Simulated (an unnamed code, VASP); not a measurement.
## Two plane-wave programs on NiH2O2

```xyz
5
Lattice="3.0630 0.0000 0.0000 -1.5315 2.6526 0.0000 0.0000 0.0000 4.5120" Properties=species:S:1:pos:R:3 pbc="T T T"
Ni    0.0000    0.0000    0.0000
O     1.5315    0.8842    3.5405
O     0.0000    1.7684    0.9714
H     1.5315    0.8842    2.4649
H     0.0000    1.7684    2.0471
```

Change from the starting cell: volume scaled by 0.94.

Alike in both runs: task single point; functional PBEsol; k mesh 10 × 10 × 6; occupations fermi-dirac, width 0.05 eV; collinear spin, ferromagnetic start.

```csv
,VASP,unnamed code
version,VASP 6.6.1,unnamed code
potentials or method,"VASP PAW PBE potentials, release 64 (Ni, O, H)",unnamed-code PAW
plane-wave cutoff (eV),520,420
valence electrons in the cell,24,32
```

```csv
,VASP,unnamed code,unnamed code less VASP
gap on the k mesh at the Fermi level (eV),0.67,0.70,+0.033
least direct gap on the mesh (eV),1.10,1.13,+0.033
pressure (GPa),-4.4,-4.5,-0.05
largest component of the traceless stress (GPa),20.79,21.41,+0.619
rms of the force components (eV/Å),1.611,1.649,+0.0383
net moment per atom (μB),0.40,0.40,0.000
size of the moment on the site where the two differ most (μB),0.17,0.10,-0.075
```

Site moments also hang on the region over which each program counts them. Atom by atom the forces differ by 0.040 eV/Å (rms over components). With one functional, cell and mesh, what is left measures potentials, basis and numerics. The two sets of potentials don't hold the same shells in valence.

Caveats: a cell with one magnetic atom can't hold antiferromagnetic order, which such compounds often take; the PAW data sets were made with another functional, which shifts forces and pressure a little (VASP); the pressure holds a Pulay correction of +0.9 GPa for the finite cutoff (unnamed code); the PAW data sets come from PBE, with cores solved anew for the run's functional, which leaves a small shift of forces and pressure (unnamed code); forces of over 1 eV/Å show positions far from the minimum, so gaps and moduli don't describe the material at rest (unnamed code). A k mesh can miss the band edges.

Time and hardware:

|  | VASP | unnamed code |
| --- | --- | --- |
| wall time | not given | 9.9 s |
| run on | 2 cores (one MPI rank each) | 1 thread |
| processor | AMD EPYC 9R45 (Zen 5) | Intel Xeon at 2.3 GHz |
| launch command | `mpirun -np 2 vasp_std > vasp.out` | `dft run input.yaml --threads 1 --pin off --max-ram 3584MiB --backend cpu --events-out ev --progress --plain --runs-dir out` |

Each run was timed once on a shared host, so it is rough. A run may also have computed things that aren't shown. The unnamed code was a development build.
